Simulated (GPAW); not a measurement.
Set up this calculation in GPAW 26.7.0, as an ASE script.

```
Task                : band structure
Functional          : PBEsol
Potentials or basis : PAW data sets generated in the run's folder for this functional
Cutoff              : 800 eV
Basis               : pw
k mesh              : 8 × 8 × 5
Occupations         : fermi-dirac, width 0.05 eV
Spin                : collinear spin, ferromagnetic start
Starting moments    : [3.0, 3.0, 0.0] μB
Hubbard terms       : Cr d U = 3 eV
Maxiter             : 150
Band path           : GMKGALHA,LM,KH
Band points         : 80
```

Crystal: Cr2C.

```
Cr C
1.0
     2.81554    0.00000    0.00000
    -1.40777    2.43833    0.00000
     0.00000    0.00000    4.23092
Cr C
2 1
Direct
  0.33333 0.66667 0.75329
  0.66667 0.33333 0.24671
  0.00000 0.00000 0.50000
```

The cell comes from a database or a generator and needn't be the stable form of this composition.

One way to write it, as run:

run.py

```python
from ase import Atoms
from ase.dft.bandgap import bandgap
from ase.io import write
from ase.units import GPa
from gpaw import GPAW, PW, setup_paths

setup_paths.insert(0, '.')

atoms = Atoms(['Cr', 'Cr', 'C'],
              cell=[[2.815536182, 0.0, 0.0],
                    [-1.407768091, 2.4383258589, 0.0],
                    [0.0, 0.0, 4.23091597]],
              scaled_positions=[[0.3333333333, 0.6666666667, 0.7532927],
                                [0.6666666667, 0.3333333333, 0.2467073],
                                [0.0, 0.0, 0.5]],
              pbc=True)
atoms.set_initial_magnetic_moments([3.0, 3.0, 0.0])

calc = GPAW(mode=PW(800),
            xc='PBEsol',
            kpts={'size': (8, 8, 5), 'gamma': True},
            occupations={'name': 'fermi-dirac', 'width': 0.05},
            setups={'Cr': ':d,3.0'},
            nbands=20,
            convergence={'density': 1e-05, 'energy': 1e-05},
            maxiter=150,
            txt='gpaw.txt')
atoms.calc = calc
energy = atoms.get_potential_energy()
forces = atoms.get_forces()
stress = atoms.get_stress()
calc.write('gs.gpw')
write('result.traj', atoms)
print(f'Energy: {energy:.6f} eV')
print('Forces (eV/A):')
print(forces.round(4))
print('Stress (GPa):', (stress / GPa).round(3))
print('Moments:', calc.get_magnetic_moments().round(3))
print('Fermi level:', round(calc.get_fermi_level(), 4), 'eV')
print(f'Gap: {bandgap(calc)[0]:.4f} eV, direct: {bandgap(calc, direct=True)[0]:.4f} eV')

path = atoms.cell.bandpath('GMKGALHA,LM,KH', npoints=80, eps=1e-4)
bs_calc = calc.fixed_density(kpts=path, symmetry='off', nbands=30,
                             convergence={'bands': 'CBM+6.0', 'eigenstates': 1e-6}, txt='bands.txt')
bs = bs_calc.band_structure()
bs.write('bs.json')
print(f'Gap on the path: {bandgap(bs_calc)[0]:.4f} eV')
```

Potentials or basis: PAW data sets generated in the run's folder for this functional, pw.

Launch:

```bash
$ gpaw-setup -f PBEsol C Cr
$ OMP_NUM_THREADS=1 python run.py
```

Results of the run:

The pressure is 47.8 GPa, the largest force is 0.660 eV/Å and the band gap along the path is none (metal or under the smearing width). The net moment is 5.14 μB per cell and the site moments are Cr +2.58; C -0.21 μB.

Caveat: the pressure on the cell as given is tens of GPa; the U is typed as a test and isn't derived for this compound.

Run time: 2.4 min on 1 thread of Arm Neoverse V2, with other jobs on the host, peak memory 0.38 GiB.
